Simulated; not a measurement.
KYS₂: input, output and frames of a trajectory

These are results of DFT PBE, scalar-relativistic, plane waves, PAW, not measurements. Cutoff 420 eV, shifted (0.5, 0.5, 0.5 steps) 2×2×2 k-points, Fermi–Dirac smearing of 0.1 eV. The mesh is coarse. No spin polarisation.

16 atoms, starting at 1.04 times the perfect crystal's volume (space group R-3m, the cell as given, not relaxed at this level); Langevin thermostat at 1200 K (friction 0.005 fs⁻¹), fixed cell; 44 steps of 1.5 fs. The run is short and not equilibrated.

Self-consistency was reached.

The run took 110 s on 4 threads of Arm Neoverse V2, on a shared host, peak memory 0.99 GiB.

Command:
```bash
dft run input.yaml --threads 4 --pin off --max-ram 5120MiB --backend cpu --events-out ev --progress --plain --runs-dir out
```

Input:
```yaml
crystal:
  lattice:
    - [-8.1490456788, 0.0, 0.0]
    - [-4.0745228394, -7.0572805744, 0.0]
    - [-4.0745228394, -2.3524268581, 7.3906635083]
  atoms:
    - { symbol: K, position: [0.5, 0.5, 0.0] }
    - { symbol: K, position: [0.0, 0.5, 0.0] }
    - { symbol: K, position: [0.5, 0.0, 0.0] }
    - { symbol: K, position: [0.0, 0.0, 0.0] }
    - { symbol: "Y", position: [0.0, 0.0, 0.5] }
    - { symbol: "Y", position: [0.5, 0.0, 0.5] }
    - { symbol: "Y", position: [0.0, 0.5, 0.5] }
    - { symbol: "Y", position: [0.5, 0.5, 0.5] }
    - { symbol: S, position: [0.26556, 0.26556, 0.70332] }
    - { symbol: S, position: [0.76556, 0.26556, 0.70332] }
    - { symbol: S, position: [0.26556, 0.76556, 0.70332] }
    - { symbol: S, position: [0.76556, 0.76556, 0.70332] }
    - { symbol: S, position: [0.73444, 0.73444, 0.29668] }
    - { symbol: S, position: [0.23444, 0.73444, 0.29668] }
    - { symbol: S, position: [0.73444, 0.23444, 0.29668] }
    - { symbol: S, position: [0.23444, 0.23444, 0.29668] }
basis:
  ecutwfc: 420
kpoints:
  mp_grid: { grid: [2, 2, 2], shift: [0.5, 0.5, 0.5] }
hamiltonian:
  xc: pbe
scf:
  occupations: { method: fermi_dirac, width: 0.1034 }
  lower_state_search: "off"
  convergence: { dr2_threshold: 1.0e-07 }
output:
  forces: true
  stress: true
md:
  timestep: 1.5
  n_steps: 44
  ensemble: nvt_langevin
  temperature: 1200.0
  initial_velocities: maxwell_boltzmann
  seed: 65192
  friction: 0.005
```

Output (its end):
```
...
md step    44: t =    66.00 fs T =   851.8 K  F+E_penalty+E_count = -28791.83009363 eV  E_kin = 1.761560 eV  P_inst = 0.6932 GPa (6 SCF iters)
SCF converged after 6 iterations
Free energy (F): -28791.830094 eV
Harris-Foulkes:  -28791.830094 eV  (|F-HF|=4.74e-9)
Internal energy: -28791.830090 eV  (E = F + TS)
E sigma→0 (E₀):  -28791.830092 eV
Entropy (-TS):   -0.000004 eV (-0.000 meV/atom)
Fermi energy:    6.519017 eV
--- Per-component energies (eV) ---
  E_band       = -943.796900
  E_kinetic    = 3097.049108
  E_local      = -6068.136762  (includes V_loc(G=0)·N_el)
  E_nonlocal   = 474.544549
  E_hartree    = 2043.986263
  E_xc         = -2020.795388
  E_vxc        = -2168.022706  (∫ρ·V_xc dr)
  E_paw        = -19230.803189  (= ΣΔE_a)
  E_vpaw       = -367.202796  (= ΣTr[D̂ρ^β])
  E_aug_tail   = 0.000012  (compensation charges beyond the density's cutoff)
  E_ewald      = -7087.674682
  E_smearing   = -0.000004  (= −TS)
  E_closure    = 0.000000  (closes the sum)
  Σ components = -28791.830094   (vs F -28791.830094, Δ=0.00e0)
--- Forces (eV/Å), atoms counted from 1 ---
  atom   1  K      0.08577168    -0.78799707     0.15092759
  atom   2  K      0.41168327    -0.43141441    -0.11449882
  atom   3  K      0.45238255     0.23307524    -0.21346202
  atom   4  K      0.26452895     0.60155798     0.46662426
  atom   5  Y      1.27311482     1.02666836    -0.06559914
  atom   6  Y      0.44676503     0.51866978     0.69737512
  atom   7  Y      0.08053882     0.27961969    -0.81887113
  atom   8  Y      0.27935190    -0.12906616     0.30798375
  atom   9  S     -0.76306446    -0.88536987    -0.52364693
  atom  10  S      0.24977406    -0.03836090     0.07155460
  atom  11  S     -0.69139481     0.25645599    -0.35474985
  atom  12  S      0.12938201    -0.30115274     0.17888564
  atom  13  S     -0.19223938     0.36579532     0.30543325
  atom  14  S      0.02944361    -0.08734556     0.22661510
  atom  15  S     -0.56963124    -0.32958223    -0.32590975
  atom  16  S     -1.48638352    -0.29155299     0.01132345
  max |Σ_I F_I| component: 2.33e-5 eV/Å
--- Stress (GPa, compression-positive) ---
        0.081596       0.238059       0.667866
        0.238059       0.073808      -0.026777
        0.667866      -0.026777       0.596017
  P = ⅓ Tr σ = 0.2505 GPa (2.505 kbar)
--- MD trajectory: 44 steps, t = 0.0 → 66.0 fs ---
  final state: T = 851.8 K   F+E_penalty+E_count = -28791.83009363 eV   E_kin = 1.761560 eV
```

Frames along the run (Å, eV/Å; dE is the potential energy from the first frame):

```xyz
16
Lattice="-8.149 0.000 0.000 -4.075 -7.057 0.000 -4.075 -2.352 7.391" Properties=species:S:1:pos:R:3:forces:R:3 pbc="T T T" time_fs=0.00 dE_eV=0.0000 T_K=1125
K    -6.112   -3.529    0.000    0.000    0.000    0.000
K    -2.037   -3.529    0.000    0.000    0.000    0.000
K    -4.075    0.000    0.000    0.000    0.000    0.000
K     0.000    0.000    0.000    0.000    0.000    0.000
Y    -2.037   -1.176    3.695    0.000    0.000    0.000
Y    -6.112   -1.176    3.695    0.000    0.000    0.000
Y    -4.075   -4.705    3.695    0.000    0.000    0.000
Y    -8.149   -4.705    3.695    0.000    0.000    0.000
S    -6.112   -3.529    5.198   -0.003   -0.002   -0.174
S   -10.186   -3.529    5.198   -0.003   -0.002   -0.174
S    -8.149   -7.057    5.198   -0.003   -0.002   -0.174
S   -12.224   -7.057    5.198   -0.003   -0.002   -0.174
S   -10.186   -5.881    2.193    0.003    0.002    0.174
S    -6.112   -5.881    2.193    0.003    0.002    0.174
S    -8.149   -2.352    2.193    0.003    0.002    0.174
S    -4.075   -2.352    2.193    0.003    0.002    0.174
16
Lattice="-8.149 0.000 0.000 -4.075 -7.057 0.000 -4.075 -2.352 7.391" Properties=species:S:1:pos:R:3:forces:R:3 pbc="T T T" time_fs=4.50 dE_eV=0.0765 T_K=1084
K    -6.126   -3.491    0.014    0.023   -0.074   -0.022
K    -2.055   -3.527    0.003    0.058    0.013    0.002
K    -4.105    0.008    0.012    0.065   -0.014   -0.041
K    -0.014   -0.022   -0.021    0.015    0.064    0.073
Y    -2.051   -1.175    3.716    0.173    0.002   -0.286
Y    -6.107   -1.178    3.689   -0.056   -0.063   -0.074
Y    -4.069   -4.708    3.708   -0.088    0.013   -0.156
Y    -8.152   -4.736    3.698    0.165    0.323   -0.175
S    -6.115   -3.491    5.229    0.110   -0.161   -0.347
S   -10.148   -3.545    5.172   -0.255    0.100   -0.047
S    -8.157   -7.020    5.169    0.054   -0.264    0.054
S   -12.234   -7.057    5.199    0.037    0.049   -0.220
S   -10.140   -5.881    2.176   -0.301   -0.014    0.245
S    -6.158   -5.866    2.160    0.316   -0.082    0.359
S    -8.108   -2.351    2.188   -0.169    0.076    0.241
S    -4.031   -2.369    2.164   -0.147    0.033    0.394
16
Lattice="-8.149 0.000 0.000 -4.075 -7.057 0.000 -4.075 -2.352 7.391" Properties=species:S:1:pos:R:3:forces:R:3 pbc="T T T" time_fs=10.50 dE_eV=0.3566 T_K=975
K    -6.143   -3.443    0.035    0.044   -0.173   -0.084
K    -2.089   -3.520    0.004    0.171    0.000   -0.022
K    -4.147    0.012    0.026    0.155   -0.020   -0.125
K    -0.035   -0.046   -0.046    0.053    0.138    0.180
Y    -2.074   -1.174    3.737    0.372    0.007   -0.564
Y    -6.102   -1.183    3.672   -0.117   -0.093   -0.079
Y    -4.066   -4.715    3.723   -0.157    0.061   -0.308
Y    -8.156   -4.774    3.695    0.347    0.776   -0.385
S    -6.118   -3.431    5.274    0.222   -0.397   -0.581
S   -10.107   -3.568    5.132   -0.572    0.261    0.137
S    -8.163   -6.974    5.138    0.110   -0.675    0.362
S   -12.239   -7.055    5.193    0.026    0.106   -0.261
S   -10.084   -5.888    2.157   -0.683   -0.006    0.293
S    -6.217   -5.841    2.126    0.699   -0.228    0.494
S    -8.059   -2.353    2.191   -0.389    0.178    0.235
S    -3.988   -2.387    2.116   -0.281    0.065    0.708
16
Lattice="-8.149 0.000 0.000 -4.075 -7.057 0.000 -4.075 -2.352 7.391" Properties=species:S:1:pos:R:3:forces:R:3 pbc="T T T" time_fs=15.00 dE_eV=0.6764 T_K=867
K    -6.148   -3.402    0.047    0.054   -0.262   -0.126
K    -2.117   -3.513    0.006    0.276   -0.033   -0.066
K    -4.171    0.014    0.027    0.206   -0.016   -0.164
K    -0.046   -0.065   -0.064    0.096    0.201    0.273
Y    -2.091   -1.175    3.749    0.498   -0.010   -0.698
Y    -6.099   -1.190    3.657   -0.133   -0.070   -0.051
Y    -4.067   -4.723    3.733   -0.161    0.105   -0.392
Y    -8.157   -4.800    3.694    0.468    1.147   -0.549
S    -6.118   -3.386    5.307    0.285   -0.565   -0.741
S   -10.076   -3.596    5.108   -0.829    0.456    0.263
S    -8.162   -6.942    5.120    0.137   -1.058    0.608
S   -12.238   -7.061    5.184   -0.012    0.161   -0.264
S   -10.047   -5.886    2.154   -0.955   -0.057    0.247
S    -6.256   -5.818    2.107    0.975   -0.356    0.523
S    -8.030   -2.359    2.195   -0.514    0.255    0.208
S    -3.956   -2.398    2.084   -0.391    0.102    0.929
16
Lattice="-8.149 0.000 0.000 -4.075 -7.057 0.000 -4.075 -2.352 7.391" Properties=species:S:1:pos:R:3:forces:R:3 pbc="T T T" time_fs=21.00 dE_eV=1.1847 T_K=658
K    -6.160   -3.351    0.050    0.085   -0.380   -0.148
K    -2.149   -3.496    0.003    0.428   -0.106   -0.147
K    -4.195    0.021    0.020    0.257   -0.013   -0.184
K    -0.057   -0.085   -0.083    0.156    0.279    0.394
Y    -2.111   -1.180    3.760    0.622   -0.046   -0.830
Y    -6.102   -1.199    3.639   -0.081    0.007   -0.012
Y    -4.070   -4.732    3.749   -0.140    0.178   -0.521
Y    -8.159   -4.833    3.690    0.601    1.661   -0.744
S    -6.118   -3.333    5.338    0.345   -0.734   -0.882
S   -10.042   -3.634    5.090   -1.141    0.734    0.381
S    -8.145   -6.902    5.104    0.106   -1.615    0.939
S   -12.235   -7.066    5.161   -0.057    0.194   -0.215
S   -10.005   -5.879    2.154   -1.284   -0.172    0.140
S    -6.300   -5.786    2.091    1.317   -0.530    0.462
S    -7.999   -2.370    2.203   -0.656    0.353    0.139
S    -3.912   -2.415    2.041   -0.560    0.189    1.226
16
Lattice="-8.149 0.000 0.000 -4.075 -7.057 0.000 -4.075 -2.352 7.391" Properties=species:S:1:pos:R:3:forces:R:3 pbc="T T T" time_fs=25.50 dE_eV=1.5722 T_K=530
K    -6.169   -3.315    0.051    0.122   -0.462   -0.164
K    -2.165   -3.485    0.000    0.534   -0.168   -0.214
K    -4.210    0.028    0.013    0.285   -0.006   -0.186
K    -0.065   -0.095   -0.093    0.212    0.332    0.485
Y    -2.129   -1.191    3.765    0.720   -0.030   -0.880
Y    -6.105   -1.208    3.634   -0.057    0.091   -0.009
Y    -4.074   -4.738    3.760   -0.113    0.215   -0.612
Y    -8.160   -4.851    3.682    0.576    2.039   -0.848
S    -6.113   -3.304    5.360    0.346   -0.807   -0.973
S   -10.025   -3.660    5.076   -1.317    0.915    0.477
S    -8.124   -6.870    5.093    0.050   -2.052    1.209
S   -12.232   -7.065    5.141   -0.081    0.164   -0.149
S    -9.991   -5.878    2.155   -1.441   -0.249    0.068
S    -6.331   -5.764    2.098    1.600   -0.662    0.272
S    -7.981   -2.385    2.207   -0.723    0.438    0.117
S    -3.879   -2.422    2.013   -0.710    0.243    1.407
16
Lattice="-8.149 0.000 0.000 -4.075 -7.057 0.000 -4.075 -2.352 7.391" Properties=species:S:1:pos:R:3:forces:R:3 pbc="T T T" time_fs=30.00 dE_eV=1.8861 T_K=401
K    -6.173   -3.279    0.045    0.156   -0.545   -0.161
K    -2.175   -3.468   -0.005    0.616   -0.230   -0.276
K    -4.225    0.036    0.009    0.307    0.015   -0.188
K    -0.077   -0.106   -0.105    0.306    0.399    0.600
Y    -2.145   -1.205    3.765    0.827    0.042   -0.857
Y    -6.111   -1.213    3.631   -0.032    0.197    0.012
Y    -4.080   -4.739    3.763   -0.092    0.211   -0.661
Y    -8.161   -4.858    3.671    0.534    2.275   -0.894
S    -6.094   -3.273    5.375    0.254   -0.881   -1.067
S   -10.016   -3.682    5.064   -1.427    1.076    0.561
S    -8.098   -6.843    5.086   -0.018   -2.358    1.401
S   -12.231   -7.057    5.129   -0.094    0.104   -0.119
S    -9.990   -5.870    2.159   -1.532   -0.334   -0.016
S    -6.347   -5.750    2.110    1.812   -0.747    0.066
S    -7.967   -2.399    2.208   -0.755    0.516    0.104
S    -3.849   -2.416    1.996   -0.863    0.262    1.494
16
Lattice="-8.149 0.000 0.000 -4.075 -7.057 0.000 -4.075 -2.352 7.391" Properties=species:S:1:pos:R:3:forces:R:3 pbc="T T T" time_fs=36.00 dE_eV=2.0767 T_K=297
K    -6.168   -3.233    0.030    0.157   -0.649   -0.110
K    -2.187   -3.438   -0.009    0.715   -0.314   -0.360
K    -4.246    0.039    0.003    0.346    0.058   -0.190
K    -0.089   -0.115   -0.116    0.407    0.478    0.725
Y    -2.163   -1.222    3.762    0.963    0.160   -0.788
Y    -6.117   -1.212    3.620   -0.016    0.309    0.042
Y    -4.089   -4.742    3.766   -0.084    0.186   -0.712
Y    -8.163   -4.855    3.658    0.448    2.240   -0.882
S    -6.062   -3.237    5.376    0.084   -0.994   -1.133
S   -10.022   -3.698    5.053   -1.413    1.182    0.603
S    -8.068   -6.826    5.085   -0.106   -2.389    1.419
S   -12.219   -7.048    5.123   -0.134    0.037   -0.105
S   -10.005   -5.862    2.159   -1.484   -0.365   -0.042
S    -6.354   -5.745    2.119    1.903   -0.766   -0.080
S    -7.970   -2.409    2.207   -0.724    0.553    0.087
S    -3.817   -2.405    1.984   -1.063    0.271    1.526
16
Lattice="-8.149 0.000 0.000 -4.075 -7.057 0.000 -4.075 -2.352 7.391" Properties=species:S:1:pos:R:3:forces:R:3 pbc="T T T" time_fs=40.50 dE_eV=2.0474 T_K=328
K    -6.163   -3.206    0.015    0.152   -0.701   -0.066
K    -2.187   -3.410   -0.011    0.747   -0.377   -0.413
K    -4.259    0.038   -0.003    0.368    0.096   -0.192
K    -0.097   -0.120   -0.119    0.462    0.530    0.781
Y    -2.176   -1.232    3.758    1.086    0.267   -0.690
Y    -6.120   -1.214    3.606   -0.005    0.402    0.116
Y    -4.099   -4.744    3.766   -0.072    0.168   -0.739
Y    -8.163   -4.846    3.645    0.342    1.998   -0.766
S    -6.042   -3.219    5.370   -0.043   -1.053   -1.167
S   -10.037   -3.694    5.044   -1.282    1.131    0.598
S    -8.050   -6.830    5.088   -0.197   -2.140    1.288
S   -12.214   -7.036    5.121   -0.127   -0.037   -0.092
S   -10.025   -5.863    2.155   -1.351   -0.330   -0.017
S    -6.345   -5.746    2.123    1.836   -0.717   -0.116
S    -7.981   -2.408    2.208   -0.668    0.520    0.043
S    -3.793   -2.396    1.987   -1.249    0.245    1.430
16
Lattice="-8.149 0.000 0.000 -4.075 -7.057 0.000 -4.075 -2.352 7.391" Properties=species:S:1:pos:R:3:forces:R:3 pbc="T T T" time_fs=45.00 dE_eV=1.8994 T_K=434
K    -6.151   -3.188    0.003    0.132   -0.730   -0.025
K    -2.183   -3.386   -0.014    0.742   -0.416   -0.434
K    -4.265    0.037   -0.009    0.381    0.130   -0.196
K    -0.103   -0.127   -0.119    0.500    0.575    0.813
Y    -2.187   -1.238    3.756    1.192    0.378   -0.549
Y    -6.122   -1.213    3.588    0.064    0.496    0.240
Y    -4.108   -4.748    3.767   -0.066    0.169   -0.750
Y    -8.162   -4.833    3.629    0.197    1.647   -0.526
S    -6.014   -3.208    5.353   -0.197   -1.101   -1.163
S   -10.065   -3.682    5.041   -1.023    0.998    0.533
S    -8.038   -6.844    5.101   -0.286   -1.713    1.030
S   -12.213   -7.028    5.119   -0.098   -0.094   -0.061
S   -10.049   -5.865    2.149   -1.159   -0.258    0.025
S    -6.327   -5.749    2.128    1.688   -0.643   -0.122
S    -7.991   -2.392    2.215   -0.658    0.390   -0.055
S    -3.773   -2.378    1.998   -1.410    0.172    1.240
16
Lattice="-8.149 0.000 0.000 -4.075 -7.057 0.000 -4.075 -2.352 7.391" Properties=species:S:1:pos:R:3:forces:R:3 pbc="T T T" time_fs=51.00 dE_eV=1.6241 T_K=609
K    -6.140   -3.171   -0.016    0.114   -0.759    0.017
K    -2.181   -3.352   -0.024    0.704   -0.448   -0.415
K    -4.273    0.029   -0.021    0.411    0.178   -0.197
K    -0.099   -0.141   -0.118    0.472    0.617    0.781
Y    -2.194   -1.248    3.756    1.282    0.567   -0.362
Y    -6.122   -1.205    3.567    0.199    0.577    0.420
Y    -4.122   -4.754    3.763   -0.057    0.155   -0.745
Y    -8.158   -4.806    3.599    0.075    1.023   -0.131
S    -5.977   -3.209    5.314   -0.369   -1.122   -1.050
S   -10.105   -3.655    5.036   -0.644    0.719    0.464
S    -8.027   -6.881    5.130   -0.410   -0.984    0.547
S   -12.212   -7.027    5.117   -0.045   -0.104   -0.024
S   -10.080   -5.876    2.136   -0.877   -0.111    0.084
S    -6.287   -5.751    2.134    1.377   -0.530   -0.095
S    -8.003   -2.367    2.226   -0.673    0.180   -0.208
S    -3.761   -2.351    2.018   -1.560    0.042    0.913
16
Lattice="-8.149 0.000 0.000 -4.075 -7.057 0.000 -4.075 -2.352 7.391" Properties=species:S:1:pos:R:3:forces:R:3 pbc="T T T" time_fs=55.50 dE_eV=1.4321 T_K=790
K    -6.134   -3.165   -0.034    0.105   -0.767    0.051
K    -2.181   -3.318   -0.039    0.642   -0.465   -0.363
K    -4.275    0.026   -0.027    0.425    0.208   -0.206
K    -0.103   -0.147   -0.110    0.434    0.635    0.720
Y    -2.196   -1.255    3.754    1.357    0.748   -0.212
Y    -6.122   -1.201    3.554    0.287    0.621    0.510
Y    -4.130   -4.758    3.760   -0.025    0.162   -0.770
Y    -8.160   -4.784    3.571    0.078    0.574    0.061
S    -5.948   -3.217    5.275   -0.500   -1.108   -0.909
S   -10.133   -3.627    5.038   -0.359    0.454    0.406
S    -8.019   -6.916    5.155   -0.510   -0.482    0.226
S   -12.212   -7.022    5.112    0.008   -0.144    0.039
S   -10.104   -5.888    2.122   -0.655    0.026    0.144
S    -6.243   -5.762    2.131    1.014   -0.380   -0.001
S    -8.019   -2.346    2.230   -0.639    0.018   -0.283
S    -3.759   -2.326    2.040   -1.661   -0.102    0.588
16
Lattice="-8.149 0.000 0.000 -4.075 -7.057 0.000 -4.075 -2.352 7.391" Properties=species:S:1:pos:R:3:forces:R:3 pbc="T T T" time_fs=61.50 dE_eV=1.2368 T_K=787
K    -6.125   -3.166   -0.062    0.098   -0.778    0.109
K    -2.170   -3.279   -0.067    0.509   -0.446   -0.216
K    -4.276    0.022   -0.032    0.444    0.229   -0.216
K    -0.106   -0.148   -0.100    0.354    0.634    0.602
Y    -2.196   -1.266    3.755    1.362    0.946   -0.101
Y    -6.119   -1.193    3.540    0.381    0.578    0.631
Y    -4.140   -4.772    3.755    0.027    0.234   -0.809
Y    -8.169   -4.753    3.536    0.170    0.123    0.222
S    -5.922   -3.242    5.225   -0.668   -0.999   -0.715
S   -10.175   -3.591    5.058    0.005    0.132    0.246
S    -8.006   -6.964    5.196   -0.629    0.008   -0.144
S   -12.214   -7.014    5.108    0.078   -0.251    0.131
S   -10.137   -5.909    2.099   -0.371    0.225    0.246
S    -6.176   -5.776    2.125    0.451   -0.207    0.132
S    -8.040   -2.320    2.229   -0.602   -0.185   -0.320
S    -3.784   -2.300    2.072   -1.610   -0.243    0.202
16
Lattice="-8.149 0.000 0.000 -4.075 -7.057 0.000 -4.075 -2.352 7.391" Properties=species:S:1:pos:R:3:forces:R:3 pbc="T T T" time_fs=66.00 dE_eV=1.1461 T_K=852
K    -6.110   -3.170   -0.078    0.086   -0.788    0.151
K    -2.155   -3.253   -0.091    0.412   -0.431   -0.114
K    -4.274    0.021   -0.036    0.452    0.233   -0.213
K    -0.105   -0.140   -0.089    0.265    0.602    0.467
Y    -2.190   -1.271    3.756    1.273    1.027   -0.066
Y    -6.118   -1.184    3.536    0.447    0.519    0.697
Y    -4.145   -4.781    3.747    0.081    0.280   -0.819
Y    -8.178   -4.725    3.511    0.279   -0.129    0.308
S    -5.913   -3.268    5.183   -0.763   -0.885   -0.524
S   -10.211   -3.570    5.084    0.250   -0.038    0.072
S    -7.996   -6.999    5.225   -0.691    0.256   -0.355
S   -12.218   -7.013    5.108    0.129   -0.301    0.179
S   -10.156   -5.924    2.085   -0.192    0.366    0.305
S    -6.124   -5.793    2.114    0.029   -0.087    0.227
S    -8.055   -2.298    2.226   -0.570   -0.330   -0.326
S    -3.809   -2.289    2.094   -1.486   -0.292    0.011
```